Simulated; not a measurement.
CoPd under changes of volume

One of the cells (13.473 Å³/atom); the others are scaled copies at fixed shape and fractional positions:

```xyz
2
Lattice="1.3459 0.7771 4.2939 -1.3459 0.7771 4.2939 0.0000 -1.5541 4.2939" Properties=species:S:1:pos:R:3 pbc="T T T"
Pd    0.0000    0.0000    6.4409
Co    0.0000    0.0000    0.0000
```

The cell comes from a database or a generator and needn't be the stable form of this composition.

* Program: an electronic-structure code
* Functional: LDA
* Potentials or basis: built-in PAW
* Cutoff: 420 eV (not typed: the program's choice for these potentials)
* k mesh: 11 × 11 × 11
* Occupations: fermi-dirac, width 0.05 eV
* Spin: collinear spin, ferromagnetic start
* Starting moments: [0.0, 2.0] μB

```csv
volume (Å³/atom),energy over the lowest point (meV/atom),pressure (GPa),moment (μB per cell)
12.665,0.00,-5.2,2.14
12.934,12.33,-9.3,2.15
13.203,31.24,-13.0,2.16
13.473,55.93,-16.2,2.17
13.742,85.71,-19.0,2.17
14.012,119.92,-21.5,2.18
14.281,?,?,?
```

Question: What does the run at 14.281 Å³/atom give?

Answer: Energy over the lowest point 157.98 meV/atom; pressure -23.6 GPa; moment 2.18 μB per cell.

Worked out: A Birch-Murnaghan fit of order 3 (a polynomial in V^(-2/3)) to the other rows has its minimum at 12.37 Å³/atom, just outside them, with B0 = V·E''(V) = 236 GPa and B' = 5.0 at fixed shape and positions, which overstates the stiffness. It gives 157.91 meV/atom at 14.281 Å³/atom, against the run's 157.98, and -dE/dV = -23.7 GPa, against -23.6. A straight line through the other rows of the moment, of slope 0.0286 μB per Å³/atom, extrapolates to 2.19 μB, against the run's 2.18.

Energies are extrapolated to zero smearing.

Caveats: the PAW data sets come from PBE, with cores solved anew for the run's functional, which leaves a small shift of forces and pressure.

Timing: 7 timed runs behind this (LDA single point; inputs of 2 atoms) needed 13 to 18 s of wall time each (median 16 s), on one thread of Intel Xeon at 2.3 GHz. Launch command: `dft run input.yaml --threads 1 --pin off --max-ram 3584MiB --backend cpu --events-out ev --progress --plain --runs-dir out`. The hosts were shared, so the times are rough. The program was a development build.
